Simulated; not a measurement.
## TaSe2: band structure with RPBE

The system is TaSe2.

```
Ta Se
1.0
     3.50985    0.00000    0.00000
    -1.75492    3.03962    0.00000
     0.00000    0.00000    6.59960
Ta Se
1 2
Cartesian
  0.0000 0.0000 0.0000
  0.0000 2.0264 1.6275
  1.7549 1.0132 4.9721
```

The cell is a database's computed one.

```yaml
Program: an electronic-structure code
Task: band structure
Functional: RPBE
Potentials_or_basis: built-in PAW
Cutoff: "420 eV (not typed: the program's choice for these potentials)"
k_mesh: 9 × 9 × 4
Occupations: fermi-dirac, width 0.05 eV
Spin: no spin polarisation
Path: "[[\"G\", \"M\", \"K\", \"G\", \"A\", \"L\", \"H\", \"A\"], [\"L\", \"M\"], [\"K\", \"H\"]]"
Points_for_each_segment_of_the_path: 14
```

* Pressure: 3.5 GPa
* Largest force: 0.397 eV/Å
* Band gap on the k mesh: none (metal or under the smearing width)

Forces in eV/Å, atoms in the order of the input:
```
Ta   0.000  0.000  0.000
Se   0.000  0.000  0.397
Se   0.000  0.000 -0.397
```

Stress tensor (GPa, compression positive):
```
2.78 0.00 0.00
0.00 2.78 0.00
0.00 0.00 4.93
```

Levels at the corners of the path, in eV from the Fermi level:
```tsv
point	band 18	band 19	band 20	band 21	band 22	band 23	band 24	band 25	band 26	band 27
Γ	-3.25	-3.25	-1.35	-0.17	-0.17	-0.02	0.16	0.16	3.87	3.87
M	-4.49	-3.99	-3.33	-3.05	-1.69	-0.87	2.10	2.60	3.78	4.53
K	-4.85	-4.85	-3.43	-3.43	-3.12	1.25	1.78	1.78	3.63	3.63
Γ	-3.25	-3.25	-1.35	-0.17	-0.17	-0.02	0.16	0.16	3.87	3.87
A	-3.23	-3.23	-3.15	-0.26	-0.26	0.15	0.15	0.70	4.09	4.09
L	-4.86	-3.97	-3.41	-2.21	-1.51	-1.15	2.10	2.60	4.10	4.25
H	-4.91	-4.91	-3.48	-3.26	-3.26	1.27	1.28	1.28	4.46	4.46
A	-3.23	-3.23	-3.15	-0.26	-0.26	0.15	0.15	0.70	4.09	4.09
L	-4.86	-3.97	-3.41	-2.21	-1.51	-1.15	2.10	2.60	4.10	4.25
M	-4.49	-3.99	-3.33	-3.05	-1.69	-0.87	2.10	2.60	3.78	4.53
K	-4.85	-4.85	-3.43	-3.43	-3.12	1.25	1.78	1.78	3.63	3.63
H	-4.91	-4.91	-3.48	-3.26	-3.26	1.27	1.28	1.28	4.46	4.46
```

It took 4.8 s on 2 threads of Intel(R) Xeon(R) Platinum 8259CL CPU @ 2.50GHz (Skylake/Cascade Lake), on a shared host, peak memory 0.46 GiB.

Caveat: spin-orbit coupling is left out, which moves the levels of the heavy elements; this functional lacks dispersion, which binds the layers, so the pressure and a relaxed spacing across them are unreliable; the PAW data sets come from PBE, with cores solved anew for the run's functional, which leaves a small shift of forces and pressure.
